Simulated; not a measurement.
## CaAl$_{2}$Ge$_{2}$, a database entry at a rescaled volume

```xyz
5
Lattice="4.1955 0.0000 0.0000 -2.0977 3.6334 0.0000 0.0000 0.0000 7.2103" Properties=species:S:1:pos:R:3 pbc="T T T"
Ca    0.0000    0.0000    0.0000
Al   -0.0002    2.4224    4.5375
Al    2.0979    1.2110    2.6729
Ge   -0.0002    2.4224    1.8903
Ge    2.0979    1.2110    5.3200
```

Method: PBE, no spin polarisation; PAW, plane waves to 420 eV, 7×7×4 Γ-centred mesh, fermi-dirac occupations (width 0.0124 eV), atoms fixed.

What happens at the Fermi level?

It is a metal, with about 0.37 states/eV a cell as the mean within 0.25 eV of the Fermi level, mostly Ge p (73 %).

What does the stress say?

The pressure is 0.1 GPa (compression positive), so with the atoms held at these fractions the cell is close to zero pressure.

Where is the largest force?

The largest is on Ge4 (and as large on other atoms): 0.11 eV/Å, components (0.00, 0.00, -0.11). It makes 108° with the line to a nearest neighbour, Al3 at 2.55 Å.

Is it stable against the elements?

-0.39 eV an atom against the elements' usual phases (free molecules for gases, crystals otherwise, with no correction for O₂ or N₂), so it is bound against them; other compounds may still compete. Relaxing would lower it.

Give the Bader charges.

Bader charges in e: Ca +1.35, Al +1.60, Ge -2.28. In the mean Al gives up most and Ge takes most.

Origin: a database entry at a rescaled volume.

Timing: the run behind this (5 atoms in its input) took 54 s of wall time on one thread (processor not recorded). The program was a development build.
